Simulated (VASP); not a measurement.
A run of VASP 6.6.1 is set up as follows.

Contents of INCAR:

```
  ALGO = Normal
  EDIFF = 1E-7
  EDIFFG = -0.005
  ENCUT = 600
  GGA = PE
  IBRION = 2
  ISIF = 3
  ISMEAR = 0
  KPAR = 2
  LASPH = True
  LCHARG = False
  LREAL = False
  LWAVE = False
  NELM = 80
  NSW = 90
  PREC = Accurate
  SIGMA = 0.03
```

The input KPOINTS:

```
k-points
0
Gamma
  9 9 4
```

Contents of POSCAR:

```
GaP                                     
1.0
    3.8809382953      0.0000000000      0.0000000000
   -1.9404691476      3.3609911543      0.0000000000
    0.0000000000      0.0000000000      6.3971617684
  Ga              P             
     2     2
Direct
     0.6666666699999979    0.3333333300000021    0.5000659913838510
     0.3333333300000021    0.6666666699999979    0.0000659913838509
     0.6666666699999979    0.3333333300000021    0.8739340086161442
     0.3333333300000021    0.6666666699999979    0.3739340086161443
```

Potentials or basis: VASP PAW PBE potentials, release 64 (Ga_d, P).

Launch:

```sh
$ cat potpaw_PBE.64/Ga_d/POTCAR potpaw_PBE.64/P/POTCAR > POTCAR
$ mpirun -np 2 vasp_std > vasp.out
```

Task: Predict the relaxed cell.

Result: a = 3.881 Å, b = 3.881 Å, c = 6.395 Å, α = 90.00°, β = 90.00°, γ = 120.00°.

Task: What does it give for the space group after relaxing (to 0.05 Å)?

Result: P6_3mc (No. 186).

Final structure:
```cif
data_structure
_symmetry_space_group_name_H-M 'P 1'
_symmetry_Int_Tables_number 1
_cell_length_a 3.8806
_cell_length_b 3.8806
_cell_length_c 6.3955
_cell_angle_alpha 90.000
_cell_angle_beta 90.000
_cell_angle_gamma 120.000
_cell_volume 83.40
loop_
_atom_site_label
_atom_site_type_symbol
_atom_site_fract_x
_atom_site_fract_y
_atom_site_fract_z
_atom_site_occupancy
Ga1 Ga 0.66667 0.33333 0.50000 1
Ga2 Ga 0.33333 0.66667 0.00000 1
P1 P 0.66667 0.33333 0.87400 1
P2 P 0.33333 0.66667 0.37400 1
```

Caveat: an odd mesh through Γ misses points on the zone boundary, where band edges often lie.

Run time: the PBE cell relaxation behind this (4 atoms in its input) took 31 s of wall time on 2 MPI ranks of Intel Xeon 6975P-C (Granite Rapids). The host was shared, so the time is rough.
